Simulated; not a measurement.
**CdCO3 (Otavite): further runs on the relaxed cell**

One table from this session's results is given with a row withheld; the runs are named, their logs left out.

Computed with an electronic-structure code (DFT PBE, scalar-relativistic, plane waves, PAW, unless a step's input says otherwise).

1 further run of the same task is left out (set aside as unsound or not needed).

## The starting structure

Symmetry: R-3c, No. 167, trigonal system. Conventional cell: a = 4.999 Å, b = 4.999 Å, c = 16.629 Å, α = 90.00°, β = 90.00°, γ = 120.00°. Cd (site symmetry -3) has 6 O at 2.33 Å as nearest neighbours. Around C (site symmetry 32) lie 3 O at 1.30 Å. O (site symmetry 2) is surrounded by 1 C at 1.30 Å.

As a file:

```
CELL_PARAMETERS angstrom
2.49949 1.44308 5.54299
-2.49949 1.44308 5.54299
0.00000 -2.88616 5.54299
ATOMIC_POSITIONS crystal
Cd 0.00000 0.00000 0.00000
Cd 0.50000 0.50000 0.50000
C 0.25000 0.25000 0.25000
C 0.75000 0.75000 0.75000
O 0.50918 0.99082 0.25000
O 0.25000 0.50918 0.99082
O 0.99082 0.25000 0.50918
O 0.49082 0.00918 0.75000
O 0.75000 0.49082 0.00918
O 0.00918 0.75000 0.49082
```

This cell was relaxed beforehand with the same method: volume 12.00 Å³/atom, gap on the mesh 2.64 eV.

Set-up of the first run:

The input, input.yaml:

```yaml
crystal:
  lattice:
    - [2.4994882165, 1.4430801947, 5.5429911898]
    - [-2.4994882165, 1.4430801947, 5.5429911898]
    - [0.0, -2.8861603893, 5.5429911898]
  atoms:
    - { symbol: Cd, position: [0.0, 0.0, 0.0] }
    - { symbol: Cd, position: [0.5, 0.5, 0.5] }
    - { symbol: C, position: [0.25, 0.25, 0.25] }
    - { symbol: C, position: [0.75, 0.75, 0.75] }
    - { symbol: O, position: [0.5091796049, 0.9908203951, 0.25] }
    - { symbol: O, position: [0.25, 0.5091796049, 0.9908203951] }
    - { symbol: O, position: [0.9908203951, 0.25, 0.5091796049] }
    - { symbol: O, position: [0.4908203951, 0.0091796049, 0.75] }
    - { symbol: O, position: [0.75, 0.4908203951, 0.0091796049] }
    - { symbol: O, position: [0.0091796049, 0.75, 0.4908203951] }
basis:
  ecutwfc: 420
kpoints:
  mp_grid: { grid: [6, 6, 6] }
hamiltonian:
  xc: pbesol
scf:
  occupations: { method: gaussian, width: 0.02 }
output:
  forces: true
  stress: true
  eigenvalues: true
relax:
  adjacent_minimum: "off"
  f_tol: 0.005
  max_steps: 50
  cell: { stress_tol: 0.05 }
```

Launch:

```
$ dft run input.yaml --threads 2 --pin off --max-ram 5120MiB --backend cpu --events-out ev --progress --plain --runs-dir out
```

Steps of the session up to this table: Relaxing with PBEsol; Relaxing with PBE+D3(BJ); Relaxing with LDA; The cell under r2SCAN.

One table of the session follows, with a row left open; its other results are not shown here.

It belongs to the step «Relaxed cells side by side». 

| functional | a (Å) | b (Å) | c (Å) | volume (Å³/atom) | gap on the mesh (eV) |
| --- | --- | --- | --- | --- | --- |
| PBE | 6.249 | 6.249 | 6.249 | 12.00 | 2.64 |
| PBEsol | 6.105 | 6.105 | 6.105 | 11.42 | 2.80 |
| PBE+D3(BJ) | ? | ? | ? | ? | ? |
| LDA | 5.961 | 5.961 | 5.961 | 10.91 | 2.99 |
| r2SCAN | 6.136 | 6.136 | 6.136 | 11.50 | 3.47 |

**Question.** Estimate the row for PBE+D3(BJ).

**Answer.** a (Å): 6.159; b (Å): 6.159; c (Å): 6.159; volume (Å³/atom): 11.73; gap on the mesh (eV): 2.76. In the column «a (Å)» it lies between r2SCAN (6.136) and PBE (6.249).

Wall-clock times with 10 atoms in the input, where recorded: PBE+D3(BJ) cell relaxation, 83 s; PBEsol cell relaxation, 85 s; PBE cell relaxation, 92 s; LDA cell relaxation, 1.9 min; r2SCAN cell relaxation, 2.1 min. They ran on 2 threads of Intel Xeon at 2.7 GHz. Each time covers all that its run computed. The hosts were shared with other jobs. The program was a development build.
